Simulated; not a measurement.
# Cd2SeS (P3m1): elastic constants with PBEsol

Aim: the elastic constants of Cd2SeS with PBEsol.

Everything below comes from runs of the program. Logs are shortened: lines on timing, memory, paths and dates and some standing lists are left out, and cuts for length are marked.

## Step 1: The crystal as given

The structure is trigonal, space group P3m1 (No. 156). The conventional cell has a = 4.298 Å, b = 4.298 Å, c = 7.008 Å, α = 90.00°, β = 90.00°, γ = 120.00°. Cd (site symmetry 3m) is surrounded by 3 S at 2.60 Å and 1 Se at 2.69 Å. Around Cd (site symmetry 3m) lie 1 S at 2.58 Å and 3 Se at 2.66 Å. Around Se (site symmetry 3m) lie 4 Cd at 2.66 to 2.69 Å. S (site symmetry 3m) has 4 Cd at 2.58 to 2.60 Å as nearest neighbours.

The cell comes from a database or a generator and needn't be the stable form of this composition.

## Step 2: Elastic constants, PBEsol

The input, input.yaml:

```yaml
crystal:
  lattice:
    - [4.2976524075, 0.0, 0.0]
    - [-2.1488262038, 3.7218761616, 0.0]
    - [0.0, 0.0, 7.0078730001]
  atoms:
    - { symbol: Cd, position: [0.3333333333, 0.6666666667, 0.009644] }
    - { symbol: Cd, position: [0.0, 0.0, 0.490227] }
    - { symbol: Se, position: [0.3333333333, 0.6666666667, 0.625746] }
    - { symbol: S, position: [0.0, 0.0, 0.122382] }
hamiltonian:
  xc: pbesol
  pseudopotentials: { kind: paw }
kpoints:
  mp_grid: { grid: [6, 6, 4] }
scf:
  occupations: { method: fixed }
output:
  forces: true
  stress: true
elastic:
  mode: relaxed_ion
  stencil: two_point
```

Potentials or basis: built-in PAW.

The run is started by

```console
dft run input.yaml --threads 2 --pin off --max-ram 5632MiB --backend cpu --events-out ev --progress --plain --runs-dir out
```

The log of the run:

```text
Warning: RAYON_NUM_THREADS=2 ignored (pool sized by the plan → 2); use --threads N
Engine: dft, aarch64-unknown-linux-gnu
Pseudopotentials: kind: paw
Pseudopotential: Cd, paw, valence charge 20, recommended cutoff 420 eV (normal), Cd.paw
Pseudopotential: Se, paw, valence charge 16, recommended cutoff 420 eV (normal), Se.paw
Pseudopotential: S, paw, valence charge 6, recommended cutoff 420 eV (normal), S.paw
Functional definition: PBEsol
  exchange = pbesol_x
  correlation = pbesol_c
Crystal: 4 atoms, lattice volume = 112.093 Å³
Basis set: ecut = 420 eV, 2189 PW (Γ), exchange–correlation on 60×60×96 points (8 copies of the dense FFT grid, shifted against one another)
Bands: 38, of which v1, the nominal top of the filled ones, is band 31 counted from 1 (30 counted from 0)
Symmetry: 6 space group operations
Space group: P3m1 (ITA 156), of the structure as read, at distance tolerance 4.8e-5 Å
k-points: 24 of 144 (time reversal used)
Non-local potential: Cd, projectors of the file, l = 0: 3, l = 1: 2, l = 2: 2, l = 3: 1
Non-local potential: Se, projectors of the file, l = 0: 2, l = 1: 2, l = 2: 3, l = 3: 1
Non-local potential: S, projectors of the file, l = 0: 2, l = 1: 2, l = 2: 2
PAW form: soft (Blöchl's): semilocal exchange-correlation on the pseudo side does not see the compensation charge
PAW frozen core: Cd, regenerated for the run's functional, and the local potential with it (the file was generated under x = pbe(κ = 0.804, μ = 0.2195149727645171), c = pbe(β = 0.06672455060314922))
PAW frozen core: Se, regenerated for the run's functional, and the local potential with it (the file was generated under x = pbe(κ = 0.804, μ = 0.2195149727645171), c = pbe(β = 0.06672455060314922))
PAW frozen core: S, regenerated for the run's functional, and the local potential with it (the file was generated under x = pbe(κ = 0.804, μ = 0.2195149727645171), c = pbe(β = 0.06672455060314922))
PAW one-centre angular grid: Cd, 590 points (default); XC on 64 Gauss nodes
PAW one-centre angular grid: Se, 590 points (default); XC on 64 Gauss nodes
PAW one-centre angular grid: S, 110 points (default); XC on 64 Gauss nodes
Initial density: superposition of atomic densities (neutral atoms: chi_scale 0, normalization atom), corrected by the library's trained network
Initial wavefunctions: pseudopotential atomic-orbital guess
Functional: x = pbesol(κ = 0.804, μ = 0.12345679012345678), c = pbesol(β = 0.046)
SCF iter   1: F=—  HF=-22679.545249 eV  |F-HF|=—  |Δ(HF+E_count)|=         —  Δρ=4.73e-3  dr2=3.39e-2  ethr=1.77e-3  ⟨swp⟩=4.8  Hψ=2911  notcnv=0  defer=119
preconditioner: auto → Resta (q_TF=auto, 2.472 Å⁻¹)  ε∞=4.3  [insulator: Δε(μ)=0.515 eV  Ē_g=11.539 eV  n_scr=34 (ndim 8)  ℏωp=21.0 eV  f_vac=0.184  ε∞_Penn≈4.3]
SCF iter   2: F=—  HF=-22679.536645 eV  |F-HF|=—  |Δ(HF+E_count)|=   8.60e-3  Δρ=1.73e-3  dr2=5.35e-3  ethr=5.47e-5  ⟨swp⟩=3.0  Hψ=1702  notcnv=0  defer=120
SCF iter   3: F=—  HF=-22679.535470 eV  |F-HF|=—  |Δ(HF+E_count)|=   1.17e-3  Δρ=4.94e-4  dr2=3.88e-4  ethr=8.63e-6  ⟨swp⟩=2.0  Hψ=1302  notcnv=0  defer=120
SCF iter   4: F=—  HF=-22679.535564 eV  |F-HF|=—  |Δ(HF+E_count)|=   9.39e-5  Δρ=1.91e-4  dr2=6.26e-5  ethr=6.26e-7  ⟨swp⟩=2.0  Hψ=1321  notcnv=0  defer=120
SCF iter   5: F=—  HF=-22679.535618 eV  |F-HF|=—  |Δ(HF+E_count)|=   5.37e-5  Δρ=6.66e-5  dr2=8.71e-6  ethr=1.01e-7  ⟨swp⟩=2.0  Hψ=1409  notcnv=0  defer=56
SCF iter   6: F=—  HF=-22679.535617 eV  |F-HF|=—  |Δ(HF+E_count)|=   5.73e-8  Δρ=2.89e-5  dr2=1.13e-6  ethr=1.41e-8  ⟨swp⟩=2.0  Hψ=1409  notcnv=0  defer=56
SCF iter   7: F=—  HF=-22679.535636 eV  |F-HF|=—  |Δ(HF+E_count)|=   1.85e-5  Δρ=1.18e-5  dr2=1.62e-7  ethr=1.83e-9  ⟨swp⟩=2.0  Hψ=1481  notcnv=0  defer=55
SCF iter   8: F=—  HF=-22679.535636 eV  |F-HF|=—  |Δ(HF+E_count)|=   3.16e-7  Δρ=2.84e-6  dr2=1.29e-8  ethr=2.61e-10  ⟨swp⟩=2.0  Hψ=1475  notcnv=0  defer=55
SCF iter   9: F=—  HF=-22679.535636 eV  |F-HF|=—  |Δ(HF+E_count)|=   4.01e-8  Δρ=6.45e-7  dr2=6.59e-10  ethr=2.08e-11  ⟨swp⟩=2.0  Hψ=1282  notcnv=0  defer=55
SCF iter  10: F=—  HF=-22679.535636 eV  |F-HF|=—  |Δ(HF+E_count)|=  9.39e-10  Δρ=2.75e-7  dr2=8.02e-11  ethr=1.06e-12  ⟨swp⟩=2.0  Hψ=1286  notcnv=0  defer=55
SCF iter  11: F=—  HF=-22679.535636 eV  |F-HF|=—  |Δ(HF+E_count)|=  2.55e-11  Δρ=1.21e-7  dr2=1.36e-11  ethr=1.29e-13 (applied; sched 1.00e-12)  ⟨swp⟩=2.0  Hψ=1561  notcnv=0  defer=55
SCF iter  12: F=—  HF=-22679.535636 eV  |F-HF|=—  |Δ(HF+E_count)|=  7.28e-12  Δρ=3.01e-8  dr2=1.15e-12  ethr=2.19e-14 (applied; sched 1.00e-12)  ⟨swp⟩=2.0  Hψ=1481  notcnv=0  defer=55
SCF iter  13: F=—  HF=-22679.535636 eV  |F-HF|=—  |Δ(HF+E_count)|=    0.00e0  Δρ=8.46e-9  dr2=1.25e-13  ethr=1.85e-15 (applied; sched 1.00e-12)  ⟨swp⟩=2.0  Hψ=1409  notcnv=0  defer=55
SCF iter  14: F=-22679.535636 eV  HF=-22679.535636 eV  |F-HF|=7.28e-12  |Δ(HF+E_count)|=    0.00e0  Δρ=3.11e-9  dr2=1.25e-14  ethr=1.00e-12  ⟨swp⟩=9.5  Hψ=4046  notcnv=0
SCF 1 converged in 14 iterations: F = -22679.535636 eV  dr2 = 1.25e-14
relax step   1: F+E_penalty+E_count = -22679.53563637 eV  Δ(F+E_penalty+E_count) = +0.000e0 eV  max|allowed force component| = 3.180e-2 eV/Å  Δτ_max = 0.0000 Å  (14 SCF iters, accepted)
Initial density: handed on by an earlier stage of this run
Initial wavefunctions: pseudopotential atomic-orbital guess (no wavefunctions were taken with the density)
[... 420 lines left out ...]
  E_kinetic    = 1232.040768
  E_local      = -10813.598073  (includes V_loc(G=0)·N_el)
  E_nonlocal   = -490.349848
  E_hartree    = 5059.972682
  E_xc         = -548.203187
  E_vxc        = -624.662947  (∫ρ·V_xc dr)
  E_paw        = -10480.553085  (= ΣΔE_a)
  E_vpaw       = -867.747079  (= ΣTr[D̂ρ^β])
  E_aug_tail   = -0.000597  (compensation charges beyond the density's cutoff)
  E_ewald      = -6640.598750
  E_core_change = 1.754319  (= ΣΔE_core)
  E_smearing   = -0.000000  (= −TS)
  E_closure    = -0.000000  (closes the sum)
  Σ components = -22679.535771   (vs F -22679.535771, Δ=0.00e0)
--- Forces (eV/Å), atoms counted from 1 ---
  atom   1  Cd     0.00000000     0.00000000    -0.00000237
  atom   2  Cd    -0.00000000    -0.00000000    -0.00000165
  atom   3  Se     0.00000000     0.00000000    -0.00000082
  atom   4  S     -0.00000000    -0.00000000     0.00000501
  max |Σ_I F_I| component: 1.78e-7 eV/Å
--- Stress (GPa, compression-positive) ---
       -2.948032       0.000000      -0.000000
        0.000000      -2.948032      -0.000000
       -0.000000      -0.000000      -2.959356
  P = ⅓ Tr σ = -2.9518 GPa (-29.518 kbar)
--- Band table (eV; the first three rows and the last of 24) ---
  k-point 0: bands = ["-95.0121", "-94.9082", "-56.1209", "-56.1078", "-56.1078", "-56.0119", "-56.0119", "-55.9995", "-40.1294", "-40.1252", "-40.1252", "-40.1168", "-40.1168", "-5.8838", "-5.5043", "-1.3495", "-1.3495", "-1.3262", "-1.2173", "-1.2173", "-1.0240", "-1.0240", "-0.9102", "-0.9102", "-0.6719", "2.1834", "5.5105", "5.5105", "6.2328", "6.4031", "6.4031", "6.9540", "8.6465", "12.3678", "12.3678", "12.6653", "13.4537", "13.4537"]
  k-point 1: bands = ["-95.0121", "-94.9082", "-56.1209", "-56.1078", "-56.1078", "-56.0118", "-56.0118", "-55.9995", "-40.1294", "-40.1252", "-40.1252", "-40.1168", "-40.1168", "-5.8327", "-5.5536", "-1.3472", "-1.3472", "-1.2865", "-1.2250", "-1.2250", "-1.0160", "-1.0160", "-0.9135", "-0.9135", "-0.8540", "2.6798", "5.1493", "5.5769", "5.5769", "6.3234", "6.3234", "7.9270", "8.7332", "12.1609", "12.4426", "12.4426", "13.0584", "13.1909"]
  k-point 2: bands = ["-95.0121", "-94.9082", "-56.1209", "-56.1078", "-56.1078", "-56.0118", "-56.0118", "-55.9995", "-40.1294", "-40.1252", "-40.1252", "-40.1168", "-40.1168", "-5.7453", "-5.6392", "-1.3444", "-1.3444", "-1.2330", "-1.2330", "-1.1738", "-1.0888", "-1.0074", "-1.0074", "-0.9175", "-0.9175", "3.7243", "3.8987", "5.6612", "5.6612", "6.2260", "6.2260", "8.5356", "8.8408", "11.8753", "12.3491", "12.6485", "12.6485", "12.8201"]
  k-point 23: bands = ["-95.0121", "-94.9082", "-56.1209", "-56.1080", "-56.1079", "-56.0120", "-56.0120", "-55.9995", "-40.1294", "-40.1253", "-40.1252", "-40.1167", "-40.1167", "-5.4655", "-5.3868", "-1.2084", "-1.2052", "-1.1680", "-1.1212", "-1.0317", "-1.0157", "-0.9607", "-0.9429", "-0.5492", "-0.5483", "2.3769", "2.5290", "3.8937", "4.2229", "5.1500", "5.4004", "10.1276", "10.1846", "11.9004", "12.0038", "12.3262", "12.8656", "14.9945"]
--- Elastic constants: 3 strain directions × 2 members + reference (group order 6) ---
  dense FFT box of the reference and of every strained cell: 30×30×48
  strains applied: 11, 33, 23; error gains: componentwise 1.00 (the most a stress slope's error grows in a printed constant), spectral 1.41 (1 for all six strains in a standard setting)
  reference relaxed by the batch: 5 steps; max|allowed force component| 3.18e-2 eV/Å at the deck's positions, 4.95e-6 at the last accepted step, 4.97e-6 by the solve of record
  largest displacement 4.6e-3 Å; the constants are those of the deck's cell at these positions:
  atoms:
    - { symbol: Cd, position: [0.33333333333333337, 0.6666666666666667, 0.010293730789954143] }
    - { symbol: Cd, position: [0.0, -2.7755575615628914e-17, 0.48956649281722714] }
    - { symbol: Se, position: [0.33333333333333337, 0.6666666666666667, 0.6257912265237573] }
    - { symbol: S, position: [0.0, -2.7755575615628914e-17, 0.12234754986906145] }
  C = ∂σ_k/∂η_j (tension-positive GPa; Voigt order 11 22 33 23 13 12):
        66.744     32.109     26.037      0.496     -0.000     -0.000
        32.109     66.744     26.037     -0.496      0.000     -0.000
        26.046     26.046     74.801      0.000      0.000     -0.000
         0.496     -0.496      0.000     15.276      0.000      0.000
        -0.000      0.000     -0.000      0.000     15.276      0.496
         0.000      0.000      0.000      0.000      0.496     17.318
  reference stress σ⁰ (GPa):      2.948      2.948      2.959      0.000      0.000     -0.000
  C* (energy form; C + prestress term) asymmetry max|C*_kj − C*_jk| = 2.014e-2 GPa — a small one proves nothing (zero by symmetry where the batch's group is 432, −43m or m−3m); a large one is finite-difference/SCF noise where every solve meets its electron count
  moduli (Voigt/Reuss/Hill, GPa): K = 41.85/41.85/41.85   G = 17.85/17.35/17.60   E = 46.30   ν = 0.316
  mechanically stable: yes (min eigenvalue of sym C = 15.16 GPa)
  strain η (Voigt 11):  stress-route row diagonal C_11 = 66.74 GPa, energy-path curvature d²(F+E_count+ΔE)/dδ²/Ω₀ = 66.67 GPa
         δ    σ_11 (GPa)             F (eV)   n_scf  n_hpsi   n_pw
    -2.000e-3       2.8141      -22679.5397997      10   28636   2208   relax 4 steps, max|allowed force component| 2.30e-5 eV/Å
     2.000e-3       3.0810      -22679.5315584      10   28373   2208   relax 4 steps, max|allowed force component| 2.84e-5 eV/Å
  strain η (Voigt 33):  stress-route row diagonal C_33 = 74.80 GPa, energy-path curvature d²(F+E_count+ΔE)/dδ²/Ω₀ = 74.71 GPa
         δ    σ_33 (GPa)             F (eV)   n_scf  n_hpsi   n_pw
    -2.000e-3       2.8094      -22679.5398114      10   14875   2202   relax 3 steps, max|allowed force component| 4.41e-5 eV/Å
     2.000e-3       3.1086      -22679.5315302      10   14539   2208   relax 3 steps, max|allowed force component| 3.95e-5 eV/Å
  strain η (Voigt 23):  stress-route row diagonal C_44 = 15.28 GPa, energy-path curvature d²(F+E_count+ΔE)/dδ²/Ω₀ = 13.76 GPa
         δ    σ_23 (GPa)             F (eV)   n_scf  n_hpsi   n_pw
    -2.000e-3      -0.0305      -22679.5357535      10   28347   2208   relax 4 steps, max|allowed force component| 2.64e-5 eV/Å
     2.000e-3       0.0306      -22679.5357536      10   28369   2208   relax 3 steps, max|allowed force component| 7.16e-6 eV/Å
```

Run time: 3.6 min. Hardware: 2 threads of Arm Neoverse V2, shared host; peak memory 0.52 GiB.

What came out:

```yaml
Free_energy: -22679.5358 eV
Pressure: -3.0 GPa
Band_gap_on_the_k_mesh: 0.55 eV, direct
Voigt_bulk_modulus: 42 GPa
```

Elastic tensor in Voigt notation (GPa, in the Cartesian axes of the cell as first typed):
```
67 32 26  0  0  0
32 67 26  0  0  0
26 26 75  0  0  0
 0  0  0 15  0  0
 0  0  0  0 15  0
 0  0  0  0  0 17
```

Caveat: the PAW data sets come from PBE, with cores solved anew for the run's functional, which leaves a small shift of forces and pressure. A hybrid or GW would open this gap; PBEsol tends to underestimate it.
